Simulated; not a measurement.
## Response of ThTe to small distortions

```
Th Te
1.0
     3.82700    0.00000    0.00000
     0.00000    3.82700    0.00000
     0.00000    0.00000    3.82700
Th Te
1 1
Cartesian
  0.0000 0.0000 0.0000
  1.9135 1.9135 1.9135
```

Atom numbers follow the list: Th1, Te2.

The cell is COD entry 9008792, as deposited and not checked against the literature; nothing was relaxed.

Spin–orbit coupling is left out, though it moves levels of the heavy atoms by tenths of an eV or more.

The calculation used DFT, PBE, all-electron LAPW, scalar-relativistic.

Settings: a Γ-centred 9×9×9 k mesh, Fermi–Dirac smearing of 0.05 eV, basis error target 0.5 meV/atom, no spin polarisation.

The unchanged cell is at 1.89 GPa, so energy changes include a term −P ΔV where the volume moves.

In a metal, stresses and small energies carry noise from the k mesh.

x, y and z are the Cartesian axes of the cell as listed; fractional coordinates follow a strain, and an engineering shear is twice the off-diagonal strain component.

(1) One change gave: energy change -3 meV/atom; stress change (xx, yy, zz, yz, xz, xy) -2.15, -2.15, -0.98, 0.00, 0.00, 0.00 GPa, compression positive. Which change was it?
A. x and y strained by +1 %, z held
B. atom 1 (Th) moved by (0.0462, 0.0462, 0.0462) Å
C. z strained by +4 % at fixed volume

## Answers

(1) A. For z strained by +4 % at fixed volume: energy change +24 meV/atom; stress change (xx, yy, zz, yz, xz, xy) 2.44, 2.44, -4.30, 0.00, 0.00, 0.00 GPa, compression positive. For atom 1 (Th) moved by (0.0462, 0.0462, 0.0462) Å: energy change +7 meV/atom; stress change (xx, yy, zz, yz, xz, xy) 0.17, 0.17, 0.17, 0.15, 0.15, 0.15 GPa, compression positive; change of the force on Th1 (-0.208, -0.208, -0.208) eV/Å.

Run times: 4 timed runs behind this (inputs of 2 atoms) took 10 to 48 s of wall time each, on one thread (processor not recorded). The program was a development build.
